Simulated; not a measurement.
Runs of the program on CaC2. The structure is tetragonal, space group I4/mmm (No. 139). Conventional cell: a = 3.869 Å, b = 3.869 Å, c = 6.404 Å, α = 90.00°, β = 90.00°, γ = 90.00°. Around Ca (site symmetry 4/mmm) lie 10 C at 2.58 to 2.81 Å. C (site symmetry 4mm) has 1 C at 1.25 Å as nearest neighbours. The cell comes from a database or a generator and needn't be the stable form of this composition.

```csv
level,gap on the mesh (eV),pressure (GPa),relaxed volume (Å³/atom),largest force (eV/Å)
PBE+D3(BJ)-ATM,1.24,0.0,15.65,-
PBE+D4,(b),0.0,(a),0.01
PBE+D3(BJ),1.23,0.0,15.60,-
PBE,(c),0.0,16.11,0.01
```

Alike in all rows: task relaxation of cell and atoms; potentials or basis built-in PAW; no spin polarisation; cell relaxed; k mesh 10 × 10 × 10; cutoff (eV) 420; smearing fermi-dirac 0.05 eV.

Estimate the missing entries.

(a) 15.72; (b) 1.26; (c) 1.36.

Caveats: the plane-wave basis is chosen anew once the cell has moved, so the energies of steps on either side of that aren't comparable.

A k mesh can miss the band edges.

Timing: 4 timed runs behind this (inputs of 3 atoms) took 12 to 21 s of wall time each, on 2 threads of Arm Neoverse V1. For example: PBE cell relaxation, 12 s; PBE+D4 cell relaxation, 13 s; PBE+D3(BJ) cell relaxation, 20 s. This isn't a like-for-like benchmark. The hosts were shared with other jobs. The program was a development build.
